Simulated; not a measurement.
Runs of the program on SiC (Moissanite 3C). It takes space group F-43m (No. 216, cubic). The conventional cell has a = 4.358 Å, b = 4.358 Å, c = 4.358 Å, α = 90.00°, β = 90.00°, γ = 90.00°. Around Si (site symmetry -43m) lie 4 C at 1.89 Å. C (site symmetry -43m) has 4 Si at 1.89 Å as nearest neighbours.

```tsv
task	level	potentials or basis	cell	k mesh	cutoff (eV)	smearing	basis error allowed	mesh quality	gap on the mesh (eV)	pressure (GPa)	relaxed volume (Å³/atom)
band structure	LDA	all-electron LAPW, scalar-relativistic	as given	10 × 10 × 10	350	fermi-dirac 0.05 eV	0.001 eV/atom	not flagged	(d)	-4.4	-
single point	PBE	all-electron LAPW, scalar-relativistic	as given	10 × 10 × 10	349	fermi-dirac 0.05 eV	0.001 eV/atom	not flagged	1.36	3.3	-
single point	PBE	all-electron LAPW, scalar-relativistic	as given	4 × 4 × 4	318	fermi-dirac 0.06 eV	0.002 eV/atom	coarse	(c)	3.7	-
relaxation of cell and atoms	LDA	all-electron LAPW, scalar-relativistic	relaxed	10 × 10 × 10	-	fermi-dirac 0.05 eV	0.001 eV/atom	not flagged	1.30	0.0	10.14
band structure	PBEsol	all-electron LAPW, scalar-relativistic	as given	10 × 10 × 10	349	fermi-dirac 0.05 eV	0.001 eV/atom	not flagged	1.24	(b)	-
single point	PBE	all-electron PAW datasets made for the crystal	as given	8 × 8 × 8	340	fermi-dirac 0.05 eV	-	not flagged	1.36	3.3	-
single point	HSE06	all-electron PAW datasets made for the crystal	as given	8 × 8 × 8	430	fermi-dirac 0.05 eV	-	not flagged	(a)	-	-
relaxation of cell and atoms	PBE	all-electron LAPW, scalar-relativistic	relaxed	10 × 10 × 10	-	fermi-dirac 0.05 eV	0.001 eV/atom	not flagged	1.37	0.0	10.50
```

Alike in all rows: no spin polarisation.

**Question.** Estimate the missing entries.

**Answer.** (a) 2.23; (b) -0.2; (c) 1.31; (d) 1.32.

Caveats: some runs use coarse meshes.

A k mesh can miss the band edges.

Not every run made on this cell is shown here.

Wall time of the runs with 2 atoms in the input: PBE single point (3 runs), 1.8 to 11 s each; LDA band structure, 7.8 s; PBEsol band structure, 10 s; PBE cell relaxation, 27 s; LDA cell relaxation, 41 s; HSE06 single point, 6.3 min. They ran on one thread of various AMD EPYC, Arm Neoverse and Intel Xeon processors. Launch command: `dft run input.yaml --threads 1 --pin off --max-ram 3072MiB --backend cpu --events-out ev --progress --plain --runs-dir out`. Each time covers all that its run computed. The hosts were shared, so the times are rough. The program was a development build.
